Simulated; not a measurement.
Barrier of one jump, Al in V

Method: DFT PBE, scalar-relativistic, plane waves, PAW. Settings: 420 eV cutoff, 4×4×4 k-mesh, shifted by half a step, Gaussian smearing of 0.10 eV, no spin polarisation.

Host crystal, relaxed:

```cif
data_structure
_symmetry_space_group_name_H-M 'P 1'
_symmetry_Int_Tables_number 1
_cell_length_a 2.5956
_cell_length_b 2.5956
_cell_length_c 2.5956
_cell_angle_alpha 109.471
_cell_angle_beta 109.471
_cell_angle_gamma 109.471
_cell_volume 13.46
loop_
_atom_site_label
_atom_site_type_symbol
_atom_site_fract_x
_atom_site_fract_y
_atom_site_fract_z
_atom_site_occupancy
V1 V 0.00000 0.00000 0.00000 1
```

In a supercell of 16 host sites, Al trades places with a neighbouring V vacancy, moving 2.39 Å between the relaxed ends. Climbing-image nudged elastic band at fixed cell with images 0 (start) to 6 (end), the path measured over all atoms, converged to 0.05 eV/Å; the order of the saddle wasn't checked, and the small cell leaves errors of about a tenth of an eV.

Supercell rows in host cell vectors: 0 2 2; 2 0 2; 2 2 0. Al was set at (0.000, 0.000, 0.000) of the host cell.

At the relaxed start Al has 3 V at 2.63 Å, 3 V at 2.68 Å, 1 V at 2.71 Å, 3 V at 2.92 Å.

(1) What barrier does the band give, and what surrounds the atom at the top?

## Answers

(1) 0.83 eV at image 3, where Al has 6 V at 2.57 Å.

Cost: 1 run of about 28 core-minutes, on Intel Xeon Processor @ 2.70GHz (shared hosts).